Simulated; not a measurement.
TaRu: band structure with revPBE

The system is TaRu.

```xyz
2
Lattice="1.6541 -2.3416 0.0000 1.6541 2.3416 0.0000 0.0000 0.0000 4.1624" Properties=species:S:1:pos:R:3 pbc="T T T"
Ta    1.6541    0.0000    2.0812
Ru    0.0000    0.0000    0.0000
```

The cell comes from a database or a generator and needn't be the stable form of this composition.

| Item | Value |
| --- | --- |
| Program | unnamed code |
| Task | band structure |
| Functional | revPBE |
| Potentials or basis | built-in PAW |
| Cutoff | 420 eV (not typed: the program's choice for these potentials) |
| k mesh | 10 × 10 × 7 |
| Occupations | fermi-dirac, width 0.05 eV |
| Spin | no spin polarisation |
| Path | [["G", "X", "S", "R", "A", "Z", "G", "Y", "X1", "A1", "T", "Y"], ["Z", "T"]] |
| Points for each segment of the path | 14 |

The pressure is 2.1 GPa. The band gap on the k mesh is none (metal or under the smearing width).

Stress tensor (GPa, compression positive):
```
3.13 0.00 0.00
0.00 0.14 0.00
0.00 0.00 2.95
```

Levels at the corners of the path, in eV from the Fermi level:
```
point  band 10  band 11  band 12  band 13  band 14  band 15  band 16  band 17  band 18  band 19
    Γ    -5.42    -3.62    -2.67    -1.60    -0.33    -0.29     0.99     2.47     3.56     3.75
    X    -4.45    -4.36    -3.71    -1.53     1.25     1.56     2.45     2.98     3.24     5.06
    S    -4.01    -3.06    -2.64    -1.86    -1.49    -0.75     0.01     2.88     3.45     3.95
    R    -5.19    -3.40    -3.05    -0.29     0.59     0.90     1.19     2.33     3.69     4.04
    A    -3.35    -3.26    -3.16    -2.80    -2.36     0.96     1.37     3.26     3.41     7.98
    Z    -5.17    -2.99    -1.88    -1.32    -1.04    -0.73    -0.50     0.10     2.38     2.59
    Γ    -5.42    -3.62    -2.67    -1.60    -0.33    -0.29     0.99     2.47     3.56     3.75
    Y    -5.33    -5.07    -4.09     0.52     1.10     1.88     3.08     4.05     5.24     6.54
   X1    -4.45    -4.36    -3.71    -1.53     1.25     1.56     2.45     2.98     3.24     5.06
   A1    -3.35    -3.26    -3.16    -2.80    -2.36     0.96     1.37     3.26     3.41     7.98
    T    -3.65    -3.62    -2.91    -2.08    -1.09     0.17     1.15     1.79     6.43     6.78
    Y    -5.33    -5.07    -4.09     0.52     1.10     1.88     3.08     4.05     5.24     6.54
    Z    -5.17    -2.99    -1.88    -1.32    -1.04    -0.73    -0.50     0.10     2.38     2.59
    T    -3.65    -3.62    -2.91    -2.08    -1.09     0.17     1.15     1.79     6.43     6.78
```

It took 3.7 s on 2 threads of Arm Neoverse V1, with other jobs on the host, peak memory 0.36 GiB.

Caveat: spin-orbit coupling is left out, which moves the levels of the heavy elements; the PAW data sets come from PBE, with cores solved anew for the run's functional, which leaves a small shift of forces and pressure.
